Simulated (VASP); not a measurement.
HfSeS:

```
Hf Se S
1.0
     3.69534    0.00000    0.00000
    -1.84767    3.20025    0.00000
     0.00000    0.00000    6.96496
Hf Se S
1 1 1
Direct
  0.33333 0.66667 0.02819
  0.00000 0.00000 0.76312
  0.66667 0.33333 0.20868
```

The cell comes from a database or a generator and needn't be the stable form of this composition.

The cell isn't the ideal one: Te -> Se on all its sites, in the parent's cell.

| Property | Result |
| --- | --- |
| Program | VASP 6.6.1 |
| Task | relaxation of cell and atoms |
| Functional | PBE |
| Potentials or basis | VASP PAW PBE potentials, release 64 (Hf_pv, Se, S) |
| Cutoff | 600 eV |
| k mesh | 6 × 6 × 4 |
| Occupations | gaussian, width 0.1 eV |
| Spin | no spin polarisation |

At the start: pressure -0.9 GPa; volume 27.46 Å³/atom.

**Question.** Where does the relaxation end?

**Answer.** Over 6 steps the energy falls by 84.8 meV/atom and the volume is 27.09 Å³/atom (-1.3 %); space group P3m1 (No. 156, to 0.05 Å).

Step by step:
```
step  energy change (eV)  largest force (eV/Å)  pressure (GPa)  volume (Å³)
   1              0.0000                2.6072           -0.87        82.37
   2             -0.2484                0.3444            0.82        80.57
   3             -0.2530                0.1744            0.51        80.79
   4             -0.2529                0.1617            0.55        80.75
   5             -0.2532                0.1140           -0.65        81.77
   6             -0.2545                0.0273           -0.09        81.28
```

Final structure:
```
Hf Se S
1.0
     3.72031    0.00000    0.00000
    -1.86015    3.22188    0.00000
     0.00000    0.00000    6.78124
Hf Se S
1 1 1
Direct
  0.33333 0.66667 0.01162
  0.00000 0.00000 0.77346
  0.66667 0.33333 0.21492
```

Caveat: this functional lacks dispersion, which binds the layers, so the pressure and a relaxed spacing across them are unreliable.

The PBE cell relaxation behind this (3 atoms in its input) needed 1.9 min of wall time on one MPI rank of Intel Xeon Platinum 8375C (Ice Lake). Launch command: `mpirun -np 1 vasp_std > vasp.out`. The host was shared with other jobs.
